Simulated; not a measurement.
Al: the effect of target pressure

Crystal: Al.

```xyz
2
Lattice="2.8125 0.0000 0.0000 -1.4062 2.4357 0.0000 0.0000 0.0000 4.8669" Properties=species:S:1:pos:R:3 pbc="T T T"
Al    0.0000    1.6238    1.2167
Al    1.4062    0.8119    3.6501
```

This isn't the form of Al at room conditions, which is fcc.

Alike in all runs:

```yaml
Program: an electronic-structure code
Task: relaxation of cell and atoms
Functional: PBE
Potentials_or_basis: all-electron LAPW, scalar-relativistic
Basis_error_allowed: 0.001 eV/atom
k_mesh: 11 × 11 × 6
Occupations: fermi-dirac, width 0.05 eV
Spin: no spin polarisation
```

Each run relaxes the cell or the atoms first.

| target pressure | relaxed volume (Å³/atom) |
| --- | --- |
| 0 GPa | ? |
| 5 GPa | 15.70 |
| 10 GPa | 14.98 |
| 20 GPa | 13.91 |
| 30 GPa | 13.11 |

Problem. What does the run with target pressure 0 GPa give?

Solution. Relaxed volume 16.64 Å³/atom.

Worked out: In Murnaghan's law V^(-B') rises as a straight line in P. The other rows fit best with B' = 3.6, V0 = 16.60 Å³/atom and B0 = 81 GPa, which gives 16.60 Å³/atom at 0 GPa, against the run's 16.64.

Caveats: the volume moved by over 15 % (some runs).

Cost: 5 timed runs behind this (PBE cell relaxation; inputs of 2 atoms) needed 25 to 31 s of wall time each (median 25 s), on one thread of Arm Neoverse N1. Launch command: `dft run input.yaml --threads 1 --pin off --max-ram 3072MiB --backend cpu --events-out ev --progress --plain --runs-dir out`. The hosts were shared, and the program was a development build.
